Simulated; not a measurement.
Single points with r2SCAN, PAW, spin-restricted, at the geometries given.

**Question.** Rank them by pressure, from most stretched to most compressed.
A.
TiHgO3 (500 eV, 7×7×7 mesh on the cell that ran, as a rule the primitive one, fermi-dirac 0.1 eV)
Space group R-3c:H (No. 167). a = 5.355 Å, b = 5.355 Å, c = 13.547 Å, α = 90.00°, β = 90.00°, γ = 120.00°
| atom | site | symmetry | x | y | z |
| --- | --- | --- | --- | --- | --- |
| O | 18e | .2 | 0.4150 | 0.0000 | 0.2500 |
| Ti | 6b | -3. | 0.0000 | 0.0000 | 0.0000 |
| Hg | 6a | 32 | 0.0000 | 0.0000 | 0.2500 |
B.
K2TeCl6 (500 eV, 5×5×5 mesh on the cell that ran, as a rule the primitive one, fermi-dirac 0.1 eV)
```cif
data_structure
_symmetry_space_group_name_H-M 'I4/mmm'
_symmetry_Int_Tables_number 139
_cell_length_a 7.1770
_cell_length_b 7.1770
_cell_length_c 10.1499
_cell_angle_alpha 90.000
_cell_angle_beta 90.000
_cell_angle_gamma 90.000
_cell_volume 522.82
loop_
_atom_site_label
_atom_site_type_symbol
_atom_site_symmetry_multiplicity
_atom_site_Wyckoff_symbol
_atom_site_fract_x
_atom_site_fract_y
_atom_site_fract_z
_atom_site_occupancy
Te1 Te 2 a 0.00000 0.00000 0.00000 1
K1 K 4 d 0.00000 0.50000 0.75000 1
Cl1 Cl 4 e 0.50000 0.50000 0.75000 1
Cl2 Cl 8 h 0.25100 0.25100 0.00000 1
```
C.
Ca3BN3 (500 eV, 7×7×3 mesh on the cell that ran, as a rule the primitive one, fermi-dirac 0.1 eV)
```
N Ca B
1.0
     3.56727    0.00000    0.00000
     0.00000    3.56727    0.00000
     0.00000    0.00000    8.25495
N Ca B
3 3 1
Direct
  0.00000 0.00000 0.33540
  0.00000 0.00000 0.66460
  0.50000 0.50000 0.00000
  0.50000 0.50000 0.27780
  0.50000 0.50000 0.72220
  0.00000 0.00000 0.00000
  0.00000 0.00000 0.50000
```

**Answer.** C (-3.1 GPa), B (0.1 GPa), A (3.9 GPa).

Origins: TiHgO3, a database entry at a rescaled volume; Ca3BN3, a database entry at a rescaled volume; K2TeCl6, a database entry at a rescaled volume.

Run times: 3 timed runs behind this (inputs of 7 to 10 atoms) took 68 s to 2.2 min of wall time each, on one thread (processor not recorded). The program was a development build.
